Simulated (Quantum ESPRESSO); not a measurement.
# HgS: zone-centre phonons under several settings

```xyz
2
Lattice="0.0000 2.7908 2.7908 2.7908 0.0000 2.7908 2.7908 2.7908 0.0000" Properties=species:S:1:pos:R:3 pbc="T T T"
Hg    0.0000    0.0000    0.0000
S     2.7908    2.7908    2.7908
```

Measurements of this composition are mostly on another form, of space group No. 152.

All runs used Quantum ESPRESSO 7.5; k mesh 8 × 8 × 8; relaxed cell; no spin polarisation.

```tsv
level	potentials	cutoff (eV)	occupations	volume (Å³/atom)	lowest optical mode without the field (cm⁻¹)
PBEsol	GBRV 1.5 PBEsol	612	methfessel-paxton, width 0.2 eV	?	?
PBE	JTH 2.0 PBE	490	cold, width 0.2 eV	21.56	127
LDA	GBRV 1.5 LDA	612	methfessel-paxton, width 0.272 eV	19.72	161
```

Q: What stands in the row left open?

A: Volume 20.30 Å³/atom; lowest optical mode without the field 150 cm⁻¹.

Caveats: the cutoff is low for these files, which shifts pressure and relaxed volume (some runs).

Wall times: LDA phonon run, 2.2 min; PBEsol phonon run, 2.3 min; PBE phonon run, 2.8 min. They ran on one thread of AMD EPYC 9R14 (Zen 4). This isn't a like-for-like benchmark. The hosts were shared with other jobs.
